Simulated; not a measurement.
**A sublattice moved along a line in AlAs**

Method: DFT PBE, scalar-relativistic, plane waves, PAW. Cutoff 420 eV, Γ-centred 8×8×8 k-points, Gaussian smearing of 0.05 eV. No spin polarisation. Energies are free energies at this smearing, counted from the undisturbed cell; pressure is positive in compression.

The undisturbed cell (as given, not relaxed at this level; it stands at 2.6 GPa):

```
CELL_PARAMETERS angstrom
0.00000 2.83040 2.83040
2.83040 0.00000 2.83040
2.83040 2.83040 0.00000
ATOMIC_POSITIONS crystal
Al 0.00000 0.00000 0.00000
As 0.75000 0.75000 0.75000
```

Every Al atom is moved by x along the Cartesian unit vector (0.000, -0.707, -0.707); the cell and all other atoms stay fixed.

```csv
x (Å),ΔE (meV/cell)
-0.2000,190.4
-0.1000,47.3
0.0000,0.0
0.0250,3.0
0.0500,11.8
0.0750,26.6
0.1250,74.0
0.1500,106.7
0.1750,145.5
```

Question: Predict the force along x on the moved atoms (eV/Å) at each point.

Answer:
```
  x (Å) force along x on the moved atoms (eV/Å)
-0.2000                                     1.92
-0.1000                                     0.95
 0.0000                                     0.00
 0.0250                                    -0.24
 0.0500                                    -0.47
 0.0750                                    -0.71
 0.1250                                    -1.19
 0.1500                                    -1.43
 0.1750                                    -1.67
```

Timing: 9 of the runs behind this (PBE single point; inputs of 2 atoms) needed 1.2 to 5.8 s of wall time each (median 5.3 s), on one thread (processor not recorded). The program was a development build.
